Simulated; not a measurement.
# TiNi: magnetism under pressure and tension

Aim: scale the cell of TiNi and follow its moments, with and without spin polarisation. Methods of the runs shown: LAPW and crystal datasets. Companion runs by PAW are cited. Its runs: free moments (LAPW); volume scaled by 0.72 (LAPW); volume scaled by 0.72, no spin polarisation (LAPW); volume scaled by 0.85 (LAPW); volume scaled by 0.85, no spin polarisation (LAPW); volume scaled by 0.9 (LAPW and crystal datasets).

Method: DFT PBE, with the methods named in each step.

**1. The system as given**

The structure is monoclinic, space group P2_1/m (No. 11). Conventional cell: a = 2.884 Å, b = 4.106 Å, c = 4.667 Å, α = 90.00°, β = 97.94°, γ = 90.00°. Around Ti (site symmetry m) lie 7 Ni at 2.51 to 2.62 Å and 4 Ti at 2.88 to 2.99 Å. Ni (site symmetry m) is surrounded by 7 Ti at 2.51 to 2.62 Å and 4 Ni at 2.61 to 2.88 Å.

Coordinates:

```xyz
4
Lattice="2.8837 0.0000 0.0000 0.0000 4.1062 0.0000 -0.6446 0.0000 4.6227" Properties=species:S:1:pos:R:3 pbc="T T T"
Ti    0.7230    3.0796    3.3209
Ti    1.5161    1.0266    1.3017
Ni    2.2402    1.0266    3.8146
Ni   -0.0011    3.0796    0.8080
```

Atoms are numbered in the order of the input: Ti1, Ti2, Ni3, Ni4.

**2. Free moments, LAPW**

input.yaml reads:

```yaml
crystal:
  lattice:
    - [2.8837, 0.0, 0.0]
    - [0.0, 4.1062, 0.0]
    - [-0.6445746915, 0.0, 4.6226773873]
  atoms:
    - { symbol: Ti, position: [0.4113, 0.75, 0.7184] }
    - { symbol: Ti, position: [0.5887, 0.25, 0.2816] }
    - { symbol: Ni, position: [0.9613, 0.25, 0.8252], spin: 1.5 }
    - { symbol: Ni, position: [0.0387, 0.75, 0.1748], spin: 1.5 }
magnetization:
  spin_polarized: true
kpoints:
  mp_grid: { grid: [10, 7, 6] }
scf:
  occupations: { method: fermi_dirac, width: 0.08 }
  lower_state_search: "off"
hamiltonian:
  xc: pbe
  pseudopotentials: { kind: all_electron, lapw: { basis_error: 0.001 } }
output:
  forces: true
  stress: true
  eigenvalues: false
  populations: true
```

The run is started by

```
$ dft run input.yaml --threads 2 --pin off --max-ram 6144MiB --backend cpu --events-out ev --progress --plain --runs-dir out
```

The log of the run, shortened:

```text
settings of this run that can trade accuracy for cost: output.eigenvalues: false. Do not mix this run's numbers with those of runs without the same settings; the input reference describes each key
Ti: projections on atomic orbitals take those of the free atom 1s2 2s2 2p6 3s2 3p6 3d2 4s2, of charge +0.00 (hamiltonian.pseudopotentials.projection_atoms)
Ni: projections on atomic orbitals take those of the free atom 1s2 2s2 2p6 3s2 3p6 3d8 4s2, of charge +0.00 (hamiltonian.pseudopotentials.projection_atoms)
LAPW: plane waves up to 8.816 Å⁻¹, error target 1.0e-3 eV per atom; small_component_spin mean_spin; Ti in spheres of 1.246 Å, 18 of its electrons in bands, Dirac shells []; Ni in spheres of 1.269 Å, 18 of its electrons in bands, Dirac shells []
[...]
Pseudopotentials: kind: all_electron
Pseudopotential: Ti, LAPW, valence charge 18, Koelling and Harmon's equation, gaussian nucleus
Pseudopotential: Ni, LAPW, valence charge 18, Koelling and Harmon's equation, gaussian nucleus
Functional definition: PBE
[...]
Crystal: 4 atoms, lattice volume = 54.737 Å³
Basis set: ecut = 296.1094529635791 eV, 623 PW (Γ), exchange–correlation at level 2
Bands: 45, of which v1, the nominal top of the filled ones, is band 36 counted from 1 (35 counted from 0)
Symmetry: 4 space group operations
Space group: P21/m (ITA 11), of the structure as read, at distance tolerance 3.8e-5 Å
Magnetic group: BNS 11.50 (UNI 57), of the structure as read, at distance tolerance 3.8e-5 Å
k-points: 128 of 420
[...]
Starting moments: Σ|m| = 3 μB on 2 of 4 sites
[...]
WARN: the starting moments were not kept: the SCF closed with an absolute magnetisation of 4.0e-6 μB, where they sum to 3 μB in size (2 sites). That is at most 0.1 of that sum. Measured as dr2_m measures the in/out step, that magnetisation stands 5.3e-13 eV from none, at or under the [...]
SCF converged after 23 iterations
Magnetization: -0.0000 μB (36.0000 up, 36.0000 down)
Absolute magnetization: 0.0000 μB (∫|ρ↑−ρ↓|)
Spin contamination: 0.0000 ħ² per cell (⟨S²⟩ above its minimum at these occupations)
Per-site moments (μB) at R_I (Å): [(1.3022426337272464e-7, 1.245597115014669), (1.3022426337272464e-7, 1.245597115014669), (-8.295971358762699e-7, 1.2692423831101325), (-8.295971358762699e-7, 1.2692423831101325)]
Free energy (F): -129234.021956 eV
[...]
E sigma→0 (E₀):  -129233.982246 eV
Entropy (-TS):   -0.079420 eV (-19.855 meV/atom)
Fermi energy:    16.195640 eV
[...]
--- Forces (eV/Å), atoms counted from 1 ---
  atom   1  Ti     0.06669977     0.00000000    -0.12519609
  atom   2  Ti    -0.06669977     0.00000000     0.12519609
  atom   3  Ni    -0.05152834     0.00000000     0.02363708
  atom   4  Ni     0.05152834     0.00000000    -0.02363708
[...]
--- Stress (GPa, compression-positive) ---
        1.197585       0.000000      -0.675528
        0.000000       0.307619       0.000000
       -0.675528       0.000000       0.856603
  P = ⅓ Tr σ = 0.7873 GPa (7.873 kbar)
--- Löwdin populations: 4 sites ---
  site symbol       q [e]    m [muB]
     0     Ti     21.9094     0.0000
     1     Ti     21.9094     0.0000
     2     Ni     27.7484    -0.0000
     3     Ni     27.7484    -0.0000
  spilling = 0.006844 (of n_electrons = 100.000000)
settings of this run that can trade accuracy for cost: output.eigenvalues: false. Do not mix this run's numbers with those of runs without the same settings; the input reference describes each key
```

It took 2.2 min on 2 threads of Intel Xeon 6975P-C (Granite Rapids), shared host; peak memory 1.5 GiB.

In short: total moment 0.00 μB; site moments Ti1 0.00, Ti2 0.00, Ni3 0.00, Ni4 0.00 μB; pressure 0.79 GPa.

**3. Volume scaled by 0.72, LAPW**

input.yaml: that of step 2 with these lines changed.

```diff
@@ -2,5 +2,5 @@
   lattice:
-    - [2.8837, 0.0, 0.0]
-    - [0.0, 4.1062, 0.0]
-    - [-0.6445746915, 0.0, 4.6226773873]
+    - [2.5846053735, 0.0, 0.0]
+    - [0.0, 3.6803088341, 0.0]
+    - [-0.5777200164, 0.0, 4.143217677]
   atoms:
```

The run is started by

```
$ dft run input.yaml --threads 2 --pin off --max-ram 6144MiB --backend cpu --events-out ev --progress --plain --runs-dir out
```

The log of the run, shortened:

```text
settings of this run that can trade accuracy for cost: output.eigenvalues: false. Do not mix this run's numbers with those of runs without the same settings; the input reference describes each key
Ti: projections on atomic orbitals take those of the free atom 1s2 2s2 2p6 3s2 3p6 3d2 4s2, of charge +0.00 (hamiltonian.pseudopotentials.projection_atoms)
Ni: projections on atomic orbitals take those of the free atom 1s2 2s2 2p6 3s2 3p6 3d8 4s2, of charge +0.00 (hamiltonian.pseudopotentials.projection_atoms)
LAPW: plane waves up to 9.906 Å⁻¹, error target 1.0e-3 eV per atom; small_component_spin mean_spin; Ti in spheres of 1.105 Å, 20 of its electrons in bands, Dirac shells []; Ni in spheres of 1.149 Å, 18 of its electrons in bands, Dirac shells []
[...]
Pseudopotentials: kind: all_electron
Pseudopotential: Ti, LAPW, valence charge 20, Koelling and Harmon's equation, gaussian nucleus
Pseudopotential: Ni, LAPW, valence charge 18, Koelling and Harmon's equation, gaussian nucleus
Functional definition: PBE
[...]
WARN: the starting moments were not kept: the SCF closed with an absolute magnetisation of 1.0e-5 μB, where they sum to 3 μB in size (2 sites). That is at most 0.1 of that sum. Measured as dr2_m measures the in/out step, that magnetisation stands 7.6e-12 eV from none, at or under the [...]
Free energy (F): -129230.133701 eV
[...]
E sigma→0 (E₀):  -129230.099724 eV
Entropy (-TS):   -0.067954 eV (-16.988 meV/atom)
Fermi energy:    23.718361 eV
[...]
--- Forces (eV/Å), atoms counted from 1 ---
  atom   1  Ti     0.58525160     0.00000000    -2.15045168
  atom   2  Ti    -0.58525160     0.00000000     2.15045168
  atom   3  Ni     0.18745714     0.00000000    -1.09849830
  atom   4  Ni    -0.18745714     0.00000000     1.09849830
[...]
--- Stress (GPa, compression-positive) ---
       95.931027       0.000000       0.224222
        0.000000     112.763668       0.000000
        0.224222       0.000000     109.794011
  P = ⅓ Tr σ = 106.1629 GPa (1061.629 kbar)
--- Löwdin populations: 4 sites ---
  site symbol       q [e]    m [muB]
     0     Ti     22.1203     0.0000
     1     Ti     22.1203     0.0000
     2     Ni     27.6245     0.0000
     3     Ni     27.6245     0.0000
  spilling = 0.005104 (of n_electrons = 100.000000)
settings of this run that can trade accuracy for cost: output.eigenvalues: false. Do not mix this run's numbers with those of runs without the same settings; the input reference describes each key
```

It took 1.9 min on 2 threads of Intel Xeon 6975P-C (Granite Rapids), shared host; peak memory 1.6 GiB.

In short: total moment 0.00 μB; site moments Ti1 0.00, Ti2 0.00, Ni3 0.00, Ni4 0.00 μB; pressure 106.16 GPa.

**4. Volume scaled by 0.72, no spin polarisation, LAPW**

input.yaml: that of step 3 with these lines changed.

```diff
@@ -8,6 +8,4 @@
     - { symbol: Ti, position: [0.5887, 0.25, 0.2816] }
-    - { symbol: Ni, position: [0.9613, 0.25, 0.8252], spin: 1.5 }
-    - { symbol: Ni, position: [0.0387, 0.75, 0.1748], spin: 1.5 }
-magnetization:
-  spin_polarized: true
+    - { symbol: Ni, position: [0.9613, 0.25, 0.8252] }
+    - { symbol: Ni, position: [0.0387, 0.75, 0.1748] }
 kpoints:
@@ -24,2 +22 @@
   eigenvalues: false
-  populations: true
```

The run is started by

```
$ dft run input.yaml --threads 2 --pin off --max-ram 6144MiB --backend cpu --events-out ev --progress --plain --runs-dir out
```

The log of the run, shortened:

```text
settings of this run that can trade accuracy for cost: output.eigenvalues: false. Do not mix this run's numbers with those of runs without the same settings; the input reference describes each key
LAPW: plane waves up to 9.906 Å⁻¹, error target 1.0e-3 eV per atom; small_component_spin mean_spin; Ti in spheres of 1.105 Å, 20 of its electrons in bands, Dirac shells []; Ni in spheres of 1.149 Å, 18 of its electrons in bands, Dirac shells []
[...]
Pseudopotentials: kind: all_electron
Pseudopotential: Ti, LAPW, valence charge 20, Koelling and Harmon's equation, gaussian nucleus
Pseudopotential: Ni, LAPW, valence charge 18, Koelling and Harmon's equation, gaussian nucleus
Functional definition: PBE
[...]
Crystal: 4 atoms, lattice volume = 39.411 Å³
Basis set: ecut = 373.8553152992549 eV, 653 PW (Γ), exchange–correlation at level 2
[...]
SCF iter  11: F=-129230.133684 eV  HF=-129230.133684 eV  |F-HF|=6.52e-8  |Δ(HF+E_count)|=   3.58e-8  Δρ=8.11e-6  dr2=3.38e-8  ethr=3.68e-10  ⟨swp⟩=2.0  Hψ=17872  notcnv=0
[...]
SCF converged after 11 iterations
Free energy (F): -129230.133684 eV
[...]
E sigma→0 (E₀):  -129230.099706 eV
Entropy (-TS):   -0.067955 eV (-16.989 meV/atom)
Fermi energy:    23.718321 eV
[...]
--- Forces (eV/Å), atoms counted from 1 ---
  atom   1  Ti     0.58527264     0.00000000    -2.15053503
  atom   2  Ti    -0.58527264     0.00000000     2.15053503
  atom   3  Ni     0.18745870     0.00000000    -1.09856749
  atom   4  Ni    -0.18745870     0.00000000     1.09856749
[...]
--- Stress (GPa, compression-positive) ---
       95.930277       0.000000       0.224175
        0.000000     112.763529       0.000000
        0.224175       0.000000     109.793923
  P = ⅓ Tr σ = 106.1626 GPa (1061.626 kbar)
settings of this run that can trade accuracy for cost: output.eigenvalues: false. Do not mix this run's numbers with those of runs without the same settings; the input reference describes each key
```

Run time: 36 s. Hardware: 2 threads of Intel Xeon 6975P-C (Granite Rapids), shared host; peak memory 1 GiB.

In short: pressure 106.16 GPa.

**5. Volume scaled by 0.85, LAPW**

input.yaml reads:

```yaml
crystal:
  lattice:
    - [2.7316374156, 0.0, 0.0]
    - [0.0, 3.8896728355, 0.0]
    - [-0.6105851318, 0.0, 4.3789154598]
  atoms:
    - { symbol: Ti, position: [0.4113, 0.75, 0.7184] }
    - { symbol: Ti, position: [0.5887, 0.25, 0.2816] }
    - { symbol: Ni, position: [0.9613, 0.25, 0.8252], spin: 1.5 }
    - { symbol: Ni, position: [0.0387, 0.75, 0.1748], spin: 1.5 }
magnetization:
  spin_polarized: true
kpoints:
  mp_grid: { grid: [10, 7, 6] }
scf:
  occupations: { method: fermi_dirac, width: 0.08 }
  lower_state_search: "off"
hamiltonian:
  xc: pbe
  pseudopotentials: { kind: all_electron, lapw: { basis_error: 0.001 } }
output:
  forces: true
  stress: true
  eigenvalues: false
  populations: true
```

The run is started by

```
$ dft run input.yaml --threads 2 --pin off --max-ram 6144MiB --backend cpu --events-out ev --progress --plain --runs-dir out
```

The log of the run, shortened:

```text
settings of this run that can trade accuracy for cost: output.eigenvalues: false. Do not mix this run's numbers with those of runs without the same settings; the input reference describes each key
Ti: projections on atomic orbitals take those of the free atom 1s2 2s2 2p6 3s2 3p6 3d2 4s2, of charge +0.00 (hamiltonian.pseudopotentials.projection_atoms)
Ni: projections on atomic orbitals take those of the free atom 1s2 2s2 2p6 3s2 3p6 3d8 4s2, of charge +0.00 (hamiltonian.pseudopotentials.projection_atoms)
LAPW: plane waves up to 9.346 Å⁻¹, error target 1.0e-3 eV per atom; small_component_spin mean_spin; Ti in spheres of 1.174 Å, 18 of its electrons in bands, Dirac shells []; Ni in spheres of 1.208 Å, 18 of its electrons in bands, Dirac shells []
[...]
Pseudopotentials: kind: all_electron
Pseudopotential: Ti, LAPW, valence charge 18, Koelling and Harmon's equation, gaussian nucleus
Pseudopotential: Ni, LAPW, valence charge 18, Koelling and Harmon's equation, gaussian nucleus
Functional definition: PBE
[...]
WARN: the starting moments were not kept: the SCF closed with an absolute magnetisation of 7.6e-6 μB, where they sum to 3 μB in size (2 sites). That is at most 0.1 of that sum. Measured as dr2_m measures the in/out step, that magnetisation stands 1.9e-12 eV from none, at or under the [...]
Free energy (F): -129233.153936 eV
[...]
E sigma→0 (E₀):  -129233.117921 eV
Entropy (-TS):   -0.072031 eV (-18.008 meV/atom)
Fermi energy:    19.630762 eV
[...]
--- Forces (eV/Å), atoms counted from 1 ---
  atom   1  Ti     0.26436578    -0.00000000    -0.88278064
  atom   2  Ti    -0.26436578     0.00000000     0.88278064
  atom   3  Ni     0.03740675     0.00000000    -0.37368512
  atom   4  Ni    -0.03740675    -0.00000000     0.37368512
[...]
--- Stress (GPa, compression-positive) ---
       35.074697      -0.000000      -0.409926
       -0.000000      39.627877       0.000000
       -0.409926       0.000000      39.179908
  P = ⅓ Tr σ = 37.9608 GPa (379.608 kbar)
--- Löwdin populations: 4 sites ---
  site symbol       q [e]    m [muB]
     0     Ti     22.0047    -0.0000
     1     Ti     22.0047    -0.0000
     2     Ni     27.6935    -0.0000
     3     Ni     27.6935    -0.0000
  spilling = 0.006037 (of n_electrons = 100.000000)
settings of this run that can trade accuracy for cost: output.eigenvalues: false. Do not mix this run's numbers with those of runs without the same settings; the input reference describes each key
```

It took 1.9 min on 2 threads of Intel Xeon 6975P-C (Granite Rapids), shared host; peak memory 1.5 GiB.

Result: total moment 0.00 μB; site moments Ti1 0.00, Ti2 0.00, Ni3 0.00, Ni4 0.00 μB; pressure 37.96 GPa.

**6. Volume scaled by 0.85, no spin polarisation, LAPW**

input.yaml: that of step 5 with these lines changed.

```diff
@@ -8,6 +8,4 @@
     - { symbol: Ti, position: [0.5887, 0.25, 0.2816] }
-    - { symbol: Ni, position: [0.9613, 0.25, 0.8252], spin: 1.5 }
-    - { symbol: Ni, position: [0.0387, 0.75, 0.1748], spin: 1.5 }
-magnetization:
-  spin_polarized: true
+    - { symbol: Ni, position: [0.9613, 0.25, 0.8252] }
+    - { symbol: Ni, position: [0.0387, 0.75, 0.1748] }
 kpoints:
@@ -24,2 +22 @@
   eigenvalues: false
-  populations: true
```

The run is started by

```
$ dft run input.yaml --threads 2 --pin off --max-ram 6144MiB --backend cpu --events-out ev --progress --plain --runs-dir out
```

The log of the run, shortened:

```text
settings of this run that can trade accuracy for cost: output.eigenvalues: false. Do not mix this run's numbers with those of runs without the same settings; the input reference describes each key
LAPW: plane waves up to 9.346 Å⁻¹, error target 1.0e-3 eV per atom; small_component_spin mean_spin; Ti in spheres of 1.174 Å, 18 of its electrons in bands, Dirac shells []; Ni in spheres of 1.208 Å, 18 of its electrons in bands, Dirac shells []
[...]
Pseudopotentials: kind: all_electron
Pseudopotential: Ti, LAPW, valence charge 18, Koelling and Harmon's equation, gaussian nucleus
Pseudopotential: Ni, LAPW, valence charge 18, Koelling and Harmon's equation, gaussian nucleus
Functional definition: PBE
[...]
Crystal: 4 atoms, lattice volume = 46.527 Å³
Basis set: ecut = 332.80622163648934 eV, 645 PW (Γ), exchange–correlation at level 2
[...]
SCF iter  13: F=-129233.153920 eV  HF=-129233.153920 eV  |F-HF|=9.62e-9  |Δ(HF+E_count)|=   4.63e-8  Δρ=2.61e-6  dr2=3.72e-9  ethr=1.99e-10  ⟨swp⟩=2.0  Hψ=17003  notcnv=0
[...]
SCF converged after 13 iterations
Free energy (F): -129233.153920 eV
[...]
E sigma→0 (E₀):  -129233.117904 eV
Entropy (-TS):   -0.072032 eV (-18.008 meV/atom)
Fermi energy:    19.630755 eV
[...]
--- Forces (eV/Å), atoms counted from 1 ---
  atom   1  Ti     0.26437165    -0.00000000    -0.88283619
  atom   2  Ti    -0.26437165     0.00000000     0.88283619
  atom   3  Ni     0.03741432     0.00000000    -0.37376079
  atom   4  Ni    -0.03741432    -0.00000000     0.37376079
[...]
--- Stress (GPa, compression-positive) ---
       35.074420      -0.000000      -0.410039
       -0.000000      39.627782       0.000000
       -0.410039       0.000000      39.179955
  P = ⅓ Tr σ = 37.9607 GPa (379.607 kbar)
settings of this run that can trade accuracy for cost: output.eigenvalues: false. Do not mix this run's numbers with those of runs without the same settings; the input reference describes each key
```

It took 36 s on 2 threads of Intel Xeon 6975P-C (Granite Rapids), shared host; peak memory 0.98 GiB.

Result: pressure 37.96 GPa.

**7. Volume scaled by 0.9, LAPW**

input.yaml reads:

```yaml
crystal:
  lattice:
    - [2.7841817384, 0.0, 0.0]
    - [0.0, 3.9644925111, 0.0]
    - [-0.6223300222, 0.0, 4.4631459459]
  atoms:
    - { symbol: Ti, position: [0.4113, 0.75, 0.7184] }
    - { symbol: Ti, position: [0.5887, 0.25, 0.2816] }
    - { symbol: Ni, position: [0.9613, 0.25, 0.8252], spin: 1.5 }
    - { symbol: Ni, position: [0.0387, 0.75, 0.1748], spin: 1.5 }
magnetization:
  spin_polarized: true
kpoints:
  mp_grid: { grid: [10, 7, 6] }
scf:
  occupations: { method: fermi_dirac, width: 0.08 }
  lower_state_search: "off"
hamiltonian:
  xc: pbe
  pseudopotentials: { kind: all_electron, lapw: { basis_error: 0.001 } }
output:
  forces: true
  stress: true
  eigenvalues: false
  populations: true
```

The run is started by

```
$ dft run input.yaml --threads 2 --pin off --max-ram 6144MiB --backend cpu --events-out ev --progress --plain --runs-dir out
```

The log of the run, shortened:

```text
settings of this run that can trade accuracy for cost: output.eigenvalues: false. Do not mix this run's numbers with those of runs without the same settings; the input reference describes each key
Ti: projections on atomic orbitals take those of the free atom 1s2 2s2 2p6 3s2 3p6 3d2 4s2, of charge +0.00 (hamiltonian.pseudopotentials.projection_atoms)
Ni: projections on atomic orbitals take those of the free atom 1s2 2s2 2p6 3s2 3p6 3d8 4s2, of charge +0.00 (hamiltonian.pseudopotentials.projection_atoms)
LAPW: plane waves up to 9.158 Å⁻¹, error target 1.0e-3 eV per atom; small_component_spin mean_spin; Ti in spheres of 1.199 Å, 18 of its electrons in bands, Dirac shells []; Ni in spheres of 1.229 Å, 18 of its electrons in bands, Dirac shells []
[...]
Pseudopotentials: kind: all_electron
Pseudopotential: Ti, LAPW, valence charge 18, Koelling and Harmon's equation, gaussian nucleus
Pseudopotential: Ni, LAPW, valence charge 18, Koelling and Harmon's equation, gaussian nucleus
Functional definition: PBE
[...]
WARN: the starting moments were not kept: the SCF closed with an absolute magnetisation of 1.5e-6 μB, where they sum to 3 μB in size (2 sites). That is at most 0.1 of that sum. Measured as dr2_m measures the in/out step, that magnetisation stands 6.6e-14 eV from none, at or under the [...]
Free energy (F): -129233.661616 eV
[...]
E sigma→0 (E₀):  -129233.624619 eV
Entropy (-TS):   -0.073993 eV (-18.498 meV/atom)
Fermi energy:    18.361986 eV
[...]
--- Forces (eV/Å), atoms counted from 1 ---
  atom   1  Ti     0.18354992     0.00000000    -0.57098658
  atom   2  Ti    -0.18354992     0.00000000     0.57098658
  atom   3  Ni     0.00066410     0.00000000    -0.20539945
  atom   4  Ni    -0.00066410     0.00000000     0.20539945
[...]
--- Stress (GPa, compression-positive) ---
       20.786923       0.000000      -0.538531
        0.000000      22.880321       0.000000
       -0.538531       0.000000      22.878860
  P = ⅓ Tr σ = 22.1820 GPa (221.820 kbar)
--- Löwdin populations: 4 sites ---
  site symbol       q [e]    m [muB]
     0     Ti     21.9691    -0.0000
     1     Ti     21.9691    -0.0000
     2     Ni     27.7139    -0.0000
     3     Ni     27.7139    -0.0000
  spilling = 0.006339 (of n_electrons = 100.000000)
settings of this run that can trade accuracy for cost: output.eigenvalues: false. Do not mix this run's numbers with those of runs without the same settings; the input reference describes each key
```

Run time: 1.8 min. Hardware: 2 threads of Intel Xeon 6975P-C (Granite Rapids), shared host; peak memory 1.5 GiB.

Read from it: total moment 0.00 μB; site moments Ti1 0.00, Ti2 0.00, Ni3 0.00, Ni4 0.00 μB; pressure 22.18 GPa.

(Part 1 of 2 ends here.)
